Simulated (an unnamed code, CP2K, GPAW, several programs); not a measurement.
## BaLiF3 (Pm-3m): methods side by side

BaLiF3 (Pm-3m) from a database structure, relaxed with r2SCAN in the unnamed code, was computed with several methods. The symmetry is Pm-3m (No. 221, cubic); conventional cell a = 3.981 Å, 12.62 Å³ an atom. Ba has 12 F at 2.82 Å; Li has 6 F at 1.99 Å; F has 2 Li at 1.99 Å and 4 Ba at 2.82 Å. The values are computed, spin-unpolarised, and not measurements.

Space group Pm-3m (No. 221). a = 3.981 Å, b = 3.981 Å, c = 3.981 Å, α = 90.00°, β = 90.00°, γ = 90.00°
```
atom  site  symmetry       x       y       z
  Ba    1a      m-3m  0.0000  0.0000  0.0000
  Li    1b      m-3m  0.5000  0.5000  0.5000
   F    3c    4/mm.m  0.0000  0.5000  0.5000
```

Gaps and times are for a single point on this cell; volume and bulk modulus come from each method's own relaxation or energy curve at fixed shape. Times are rough, from shared hosts (AMD EPYC 7R43 64-Core Processor), and each method has its own mesh and cell size. Gaps from k meshes are read at a limited set of points (mesh, symmetry points, PBE's band edges), so each method's own least gap may be somewhat smaller. Minimal bases can be far off for gaps. GLLB-SC's gap includes the derivative discontinuity. d marks a direct gap, i an indirect one (no mark: not told apart), a dash a value that wasn't computed or didn't pass its checks.

```tsv
method	kind	gap (eV)	own volume (Å³/atom)	bulk modulus (GPa)	atoms computed	processor time
light PBE (260 eV, its own mesh)	light plane-wave	6.96 d	–	–	5	0.72 s
PBE	semilocal	6.74 d	13.14	68	5	1.8 s
r2SCAN	semilocal	7.40 d	12.62	80	5	4.1 s
GLLB-SC (GPAW)	model potential	11.80	–	–	5	–
PBE/SZV (CP2K)	small basis	5.02 d	–	–	5	–
PBE/DZVP (CP2K)	small basis	6.88 d	–	–	5	–
```

Against r2SCAN (7.40 eV) the nearest gap at the points sampled is that of light PBE (260 eV, its own mesh) (-0.44 eV) and the farthest that of GLLB-SC (GPAW) (+4.40 eV). r2SCAN is only a yardstick of convenience: semilocal gaps usually lie below measured ones, which GLLB-SC and hybrids aim to mend.

Spin-orbit coupling is left out.
